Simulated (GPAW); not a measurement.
GaBi:

```
Bi Ga
1.0
     0.00000    3.18266    3.18266
     3.18266    0.00000    3.18266
     3.18266    3.18266    0.00000
Bi Ga
1 1
Direct
  0.00000 0.00000 0.00000
  0.75000 0.75000 0.75000
```

The cell comes from a database or a generator and needn't be the stable form of this composition.

```yaml
Program: GPAW 26.7.0
Task: single point
Functional: PBE
Potentials_or_basis: GPAW PAW data sets (gpaw-data 1.2.1)
Cutoff: 600 eV
Basis: pw
k_mesh: 7 × 7 × 7
Occupations: fermi-dirac, width 0.05 eV
Spin: no spin polarisation
```

On this cell: pressure 1.5 GPa; largest force zero by symmetry; band gap on the k mesh none (metal or under the smearing width).

The same run follows on a disturbed copy (atoms moved at random, drawn with an rms of 0.05 Å):

```xyz
2
Lattice="0.0000 3.1827 3.1827 3.1827 0.0000 3.1827 3.1827 3.1827 0.0000" Properties=species:S:1:pos:R:3 pbc="T T T"
Bi    0.0252    0.0028   -0.0287
Ga    4.7941    4.8034    4.7436
```

Problem. What changes?

Solution. The energy (extrapolated to zero smearing) moves by +0.9 meV/atom; pressure 1.5 GPa; largest force 0.148 eV/Å; band gap on the k mesh none (metal or under the smearing width).

Forces in eV/Å, atoms in the order of the input:
```
Bi  -0.029  0.144 -0.012
Ga   0.029 -0.144  0.012
```

Stress tensor (GPa, compression positive):
```
 1.50 -0.04  0.49
-0.04  1.51 -0.10
 0.49 -0.10  1.50
```

Caveats: spin-orbit coupling is left out, which moves the levels of the heavy elements.

Run times: of two timed runs behind this (PBE single point; inputs of 2 atoms), the shorter took 16 s of wall time and the longer 2.6 min, on one thread of Intel Xeon Platinum 8488C (Sapphire Rapids). The hosts were shared with other jobs.
